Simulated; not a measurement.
Crystal: CsCdF3.

```
Cs Cd F
1.0
     4.48681    0.00000    0.00000
     0.00000    4.48681    0.00000
     0.00000    0.00000    4.48681
Cs Cd F
1 1 3
Cartesian
  0.0000 0.0000 0.0000
  2.2434 2.2434 2.2434
  2.2434 2.2434 0.0000
  2.2434 0.0000 2.2434
  0.0000 2.2434 2.2434
```

The cell is a database's computed one.

- Program: an electronic-structure code
- Task: relaxation of cell and atoms
- Functional: LDA
- Potentials or basis: built-in PAW
- Cutoff: 420 eV (not typed: the program's choice for these potentials)
- k mesh: 6 × 6 × 6
- Occupations: fermi-dirac, width 0.05 eV
- Spin: no spin polarisation

At the start: volume 18.07 Å³/atom.

Task: How do energy, volume and symmetry change on relaxing?

Result: It ends after 7 steps and the volume is 16.81 Å³/atom (-7.0 %); space group Pm-3m (No. 221, to 0.05 Å).

The path:
```
step  energy change (eV)  largest force (eV/Å)  volume (Å³)
   1              0.0000                0.0000        90.33
   2             -0.1131                0.0000        83.85
   3             -0.1115                0.0000        84.49
   4             -0.1118                0.0000        84.42
   5             -0.0967                0.0000        84.42
   6             -0.0987                0.0000        84.03
   7             -0.0969                0.0000        84.03
```

Final structure:
```yaml
crystal:
  lattice:
    - [4.38003, 0.00000, 0.00000]
    - [0.00000, 4.38003, 0.00000]
    - [0.00000, 0.00000, 4.38003]
  atoms:
    - { symbol: Cs, position: [0.00000, 0.00000, 0.00000] }
    - { symbol: Cd, position: [0.50000, 0.50000, 0.50000] }
    - { symbol: F, position: [0.50000, 0.50000, 0.00000] }
    - { symbol: F, position: [0.50000, 0.00000, 0.50000] }
    - { symbol: F, position: [0.00000, 0.50000, 0.50000] }
```

Caveat: the plane-wave basis is chosen anew once the cell has moved, so the energies of steps on either side of that aren't comparable; the pressure holds a Pulay correction of +0.6 GPa for the finite cutoff; the PAW data sets come from PBE, with cores solved anew for the run's functional, which leaves a small shift of forces and pressure.

Cost: the LDA cell relaxation behind this (5 atoms in its input) took 13 s of wall time on 2 threads of Arm Neoverse V1, with a peak memory of 0.38 GiB. Launch command: `dft run input.yaml --threads 2 --pin off --max-ram 5632MiB --backend cpu --events-out ev --progress --plain --runs-dir out`. The host was shared, so the time is rough. The program was a development build.
